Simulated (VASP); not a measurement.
Set up this calculation in VASP 6.6.1, as the native input.

* Task: single point
* Functional: PBEsol
* Potentials or basis: VASP PAW PBE potentials, release 64 (Sn_d, Se)
* Cutoff: 520 eV
* k mesh: 8 × 8 × 8
* Occupations: fermi-dirac, width 0.05 eV
* Spin: no spin polarisation
* Ladder: free
* Further INCAR settings: ALGO = Normal; EDIFF = 1e-07; NBANDS = 17

The structure of SnSe lies in POSCAR:

```
SnSe
1.0
    0.0000000000      3.0100000000      3.0100000000
    3.0100000000      0.0000000000      3.0100000000
    3.0100000000      3.0100000000      0.0000000000
Sn Se
1 1
Direct
   -0.0184030000      0.0023140000      0.0063990000
    0.4963780000      0.5051110000      0.5036250000
```

The cell isn't the ideal one: atoms moved at random, drawn with an rms of 0.05 Å.

The input as run:

INCAR

```
SYSTEM = SnSe
ALGO = Normal ; EDIFF = 1E-7
ENCUT = 520 ; GGA = PS
ISIF = 2 ; ISMEAR = -1
LASPH = .TRUE. ; LCHARG = .FALSE.
LREAL = .FALSE. ; LWAVE = .FALSE.
NBANDS = 17 ; NELM = 100
PREC = Accurate ; SIGMA = 0.05
```

KPOINTS

```
k-points
0
G
  8 8 8
  0 0 0
```

Potentials or basis: VASP PAW PBE potentials, release 64 (Sn_d, Se).

Command:

```console
$ cat potpaw_PBE.64/Sn_d/POTCAR potpaw_PBE.64/Se/POTCAR > POTCAR
$ mpirun -np 1 vasp_std > vasp.out
```

It gave:

- Pressure: -1.9 GPa
- Band gap on the k mesh: 0.64 eV, direct

Caveat: the PAW data sets were made with another functional, which shifts forces and pressure a little; spin-orbit coupling is left out, which moves the levels of the heavy elements.

It took 2.4 min on 1 thread of Intel(R) Xeon(R) Platinum 8259CL CPU @ 2.50GHz (Skylake/Cascade Lake), on a shared host, peak memory 0.36 GiB.
